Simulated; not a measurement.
# Si₂Ni (Fm-3m): PBEsol against LDA and r²SCAN

```xyz
3
Lattice="0.0000 2.6954 2.6954 2.6954 0.0000 2.6954 2.6954 2.6954 0.0000" Properties=species:S:1:pos:R:3 pbc="T T T"
Si    1.3477    1.3477    1.3477
Si    4.0431    4.0431    4.0431
Ni    0.0000    0.0000    0.0000
```

This cell (13.05 Å³ an atom) was relaxed by PAW under PBEsol, and each functional gets its own cell relaxed so. Quantity: harmonic phonons by finite displacements (negative means unstable), on a 2×2×2 q mesh.

Runs: (1) PBEsol, all-electron LAPW, scalar-relativistic; k mesh 10×10×10, Fermi-Dirac smearing of 0.100 eV, basis error target 0.5 meV/atom. (2) LDA, all-electron LAPW, scalar-relativistic; k mesh 8×8×8, Fermi-Dirac smearing of 0.100 eV, basis error target 0.5 meV/atom. (3) r²SCAN, all-electron LAPW, scalar-relativistic; k mesh 10×10×10, Fermi-Dirac smearing of 0.080 eV, basis error target 1 meV/atom.

Under PBEsol: highest mode = 414 cm⁻¹, lowest at L = 105 cm⁻¹, lowest at X = 143 cm⁻¹, lowest optical at Γ = 310 cm⁻¹, highest at Γ = 336 cm⁻¹.

Q: Which way does LDA move the volume, and by how much?

A: a = 5.349 Å, 12.75 Å³ an atom: 2.3 % smaller.

Q: What does LDA give for these quantities?

A: 

```csv
quantity,PBEsol,LDA,change
highest mode,414 cm⁻¹,426 cm⁻¹,+3 %
lowest at L,105 cm⁻¹,102 cm⁻¹,-3 %
lowest at X,143 cm⁻¹,144 cm⁻¹,under 1 %
lowest optical at Γ,310 cm⁻¹,316 cm⁻¹,+2 %
highest at Γ,336 cm⁻¹,328 cm⁻¹,-2 %
```

Q: Which way does r²SCAN move the volume, and by how much?

A: a = 5.388 Å, 13.03 Å³ an atom: 0.2 % smaller.

Q: What does r²SCAN give for these quantities?

A: 

```csv
quantity,PBEsol,r²SCAN,change
highest mode,414 cm⁻¹,418 cm⁻¹,+1 %
lowest at L,105 cm⁻¹,110 cm⁻¹,+5 %
lowest at X,143 cm⁻¹,148 cm⁻¹,+3 %
lowest optical at Γ,310 cm⁻¹,317 cm⁻¹,+2 %
highest at Γ,336 cm⁻¹,336 cm⁻¹,under 1 %
```

Limits of these numbers: responses of metals move with mesh and smearing.

Wall-clock times, where recorded: LDA phonon run, 12 min on 2 threads of Arm Neoverse V1; PBEsol phonon run, 16 min on 2 threads of Intel Xeon Platinum 8488C (Sapphire Rapids); r2SCAN phonon run, 18 min on 2 threads of Arm Neoverse V1. Launch command: `dft run input.yaml --threads 2 --pin off --max-ram 6144MiB --backend cpu --events-out ev --progress --plain --runs-dir out`. The times give a sense of scale, and aren't a controlled comparison. The hosts were shared with other jobs. The program was a development build.
